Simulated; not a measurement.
Fe: the effect of fixed moment

Crystal: Fe.

```
Fe
1.0
     2.43416    0.00000    0.00000
    -1.21708    2.10804    0.00000
     0.00000    0.00000    3.84193
Fe
2
Direct
  0.66667 0.33333 0.75000
  0.33333 0.66667 0.25000
```

This isn't the form of Fe at room conditions, which is bcc.

Alike in all runs:

```yaml
Program: an electronic-structure code
Task: single point
Functional: PBE
Potentials_or_basis: built-in PAW
Cutoff: "420 eV (not typed: the program's choice for these potentials)"
k_mesh: 10 × 10 × 6
Occupations: fermi-dirac, width 0.05 eV
```

One run gave: energy over the lowest run 14541.8 meV/atom; pressure 362.2 GPa. Which fixed moment did it use?
A. 7.5
B. 6
C. 12
D. 9
E. 0

C.

| fixed moment | spin | starting moments | energy over the lowest run (meV/atom) | pressure (GPa) |
| --- | --- | --- | --- | --- |
| 0 | collinear spin, program default start | - | 0.0 | 10.8 |
| 1.5 | collinear spin, ferromagnetic start | [0.75, 0.75] μB | 78.0 | 16.3 |
| 3 | collinear spin, ferromagnetic start | [1.5, 1.5] μB | 260.4 | 30.9 |
| 4.5 | collinear spin, ferromagnetic start | [2.25, 2.25] μB | 425.0 | 51.3 |
| 6 | collinear spin, ferromagnetic start | [3.0, 3.0] μB | 808.9 | 79.8 |
| 7.5 | collinear spin, ferromagnetic start | [3.75, 3.75] μB | 2219.9 | 124.9 |
| 9 | collinear spin, ferromagnetic start | [4.5, 4.5] μB | 5338.7 | 194.2 |
| 12 | collinear spin, ferromagnetic start | [6.0, 6.0] μB | 14541.8 | 362.2 |

Caveats: the total moment is fixed, so each spin has its own Fermi level; the thresholds are loose for stress; the pressure on the cell as given is tens of GPa (some runs).

Cost: 8 timed runs behind this (PBE single point; inputs of 2 atoms) took 1.5 to 2.7 s of wall time each (median 2 s), on 2 threads of Arm Neoverse V2. Launch command: `dft run input.yaml --threads 2 --pin off --max-ram 5632MiB --backend cpu --events-out ev --progress --plain --runs-dir out`. The hosts were shared with other jobs. The program was a development build.
